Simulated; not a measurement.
Bulk crystal (InP) after relaxation:

Space group Fm-3m (No. 225). a = 5.459 Å, b = 5.459 Å, c = 5.459 Å, α = 90.00°, β = 90.00°, γ = 90.00°
| atom | site | symmetry | x | y | z |
| --- | --- | --- | --- | --- | --- |
| In | 4a | m-3m | 0.0000 | 0.0000 | 0.0000 |
| P | 4b | m-3m | 0.5000 | 0.0000 | 0.0000 |

Miller indices refer to the conventional cell of Fm-3m (No. 225), a = 5.459 Å, b = 5.459 Å, c = 5.459 Å, α = 90.00°, β = 90.00°, γ = 90.00°.

All numbers below come from DFT PBEsol, scalar-relativistic, plane waves, PAW. Cutoff 420 eV, Gaussian smearing of 0.10 eV, no spin polarisation. A dipole correction acts along the normal.

The slab isn't stoichiometric, so its surface energy depends on the chemical potentials; it is given with the excess atoms taken from the element's standard state, a limit at which the compound may itself be unstable, so the figure can be too low.

A relaxed slab with low-index faces, about a nanometre thick, has these properties:

```json
{"Surface energy with the excess atoms taken from the elements": "0.60 J/m²", "Work function": "4.34 eV"}
```

(1) Which low-index plane was cut, and which atoms end it?

## Answers

(1) The (111) plane, with In in the top plane and In in the bottom one as cut, before relaxation. The planes from bottom to top: In, P, In, P, In, P, In.

The reference crystal is the rock-salt form of InP, which isn't its usual structure.

Time and hardware: 6 of the runs behind this took 3.8 s to 2.4 min of wall time each (median 20 s), on 1 to 2 threads of various AMD EPYC and Arm Neoverse processors (where recorded). Of these: PBEsol cell relaxation (2 atoms), 14 s on 2 threads; PBEsol relaxation (7 atoms), 2.4 min on one thread. Each time covers all that its run computed. Some hosts were shared with other jobs. The program was a development build.
